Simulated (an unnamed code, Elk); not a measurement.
**ZnNi: near-edge spectrum at the Zn L3 edge**

```xyz
2
Lattice="2.6966 0.0000 0.0000 0.0000 2.6966 0.0000 0.0000 0.0000 3.1820" Properties=species:S:1:pos:R:3 pbc="T T T"
Zn    1.3483    1.3483    1.5910
Ni    0.0000    0.0000    0.0000
```

Atoms are numbered in the order listed.

The cell is the one relaxed in the Materials Project (mp-429), not relaxed further here; entries there can be hypothetical.

Spin polarisation is left out, and whether a magnetic state lies lower isn't shown here.

These are results of Elk 11.2.3 with local patches, DFT, PBE, all-electron APW+lo, Dirac cores, scalar-relativistic bands with second-variational spin-orbit coupling, not measurements.

Numerical set-up: a Γ-centred 12×12×10 k mesh, Fermi–Dirac smearing of 0.272 eV, R·Kmax = 8 on the mean sphere radius, lmax = 10, no spin polarisation; the unnamed code's LAPW agrees with Elk's plain run of this crystal in finding no gap (where the two part, Elk's levels and gaps are left out); second-variational spin–orbit splittings of p shells run somewhat low.

The Zn 2p shell is put among the bands by a local orbital, and Im ε is summed over dipole transitions between independent particles: no core hole and no many-body shifts, Lorentzian width 0.27 eV, then smoothed by a Gaussian of σ = 0.45 eV. The mean is that of the xx, yy and zz components. Energies count from the threshold (the core level to the lowest empty state), 993 eV on the Kohn–Sham scale; measured edges lie higher. Transitions from the deeper spin–orbit partner start 23.5 eV higher and lie outside the range shown. Heights depend on the basis, and the smearing of the occupations adds weight just under the threshold. Peak positions grow less certain, by 1 to 2 eV, past some 12 eV over an onset, and fine ripples come from the finite k mesh.

Where do the distinct peaks (prominence of 5 units or more within the range shown) of the orientation-averaged spectrum lie (height, with the largest as 100)?

5.9 eV (96), 11.4 eV (100), 15.9 eV (97).

Tabulate the spectrum, scaled to 100 at the maximum of the mean.


```
E − threshold (eV)  mean  E ∥ x  E ∥ y  E ∥ z
              -1.3     7      7      7      7
              -0.1    28     28     28     27
               1.2    50     51     51     47
               2.5    47     48     48     44
               3.8    70     70     70     70
               5.0    88     86     86     92
               6.3    93     94     94     91
               7.6    85     85     85     85
               8.9    85     84     84     85
              10.1    85     84     84     87
              11.4   100     97     97    106
              12.7    88     87     87     89
              14.0    86     84     84     89
              15.3    93     97     97     85
              16.5    96    102    102     85
              17.8    90     93     93     84
```

Wall-clock times with 2 atoms in the input: unnamed code, 20 s, on one thread (processor not recorded). The unnamed code was a development build.
